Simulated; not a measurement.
Crystal: CaC2.

```xyz
3
Lattice="-1.9343 1.9343 3.2021 1.9343 -1.9343 3.2021 1.9343 1.9343 -3.2021" Properties=species:S:1:pos:R:3 pbc="T T T"
Ca    0.0000    0.0000    0.0000
C     0.0000    0.0000    2.5752
C     0.0000    0.0000    3.8290
```

The cell comes from a database or a generator and needn't be the stable form of this composition.

Base run:

| Property | Result |
| --- | --- |
| Program | unnamed code |
| Functional | r2SCAN0 form with a typed share of exact exchange |
| Potentials or basis | built-in PAW |
| Cutoff | 500 eV (not typed: the program's choice for these potentials) |
| k mesh | 6 × 6 × 6 |
| Occupations | fermi-dirac, width 0.05 eV |
| Spin | no spin polarisation |

Its results: band gap on the k mesh 2.79 eV, indirect (least direct gap 3.91 eV); pressure -0.9 GPa; largest force 0.584 eV/Å.

Problem. The run is repeated on the same cell with these changes: share of exact exchange from 0.15 to 0.35. What comes out?

Solution. Band gap on the k mesh 4.32 eV, indirect (least direct gap 5.53 eV); pressure -1.7 GPa; largest force 1.140 eV/Å.

Caveats: the PAW data sets come from PBE, with cores solved anew for the run's functional, which leaves a small shift of forces and pressure; the thresholds are loose for stress; forces of over 1 eV/Å show positions far from the minimum, so gaps and moduli don't describe the material at rest (some runs).

A k mesh can miss the band edges.

Timing: of two timed runs behind this (inputs of 3 atoms), the shorter took 25 s of wall time and the longer 31 s, on 2 threads of Arm Neoverse V2. Launch command: `dft run input.yaml --threads 2 --pin off --max-ram 5632MiB --backend cpu --events-out ev --progress --plain --runs-dir out`. The hosts were shared, and the program was a development build.
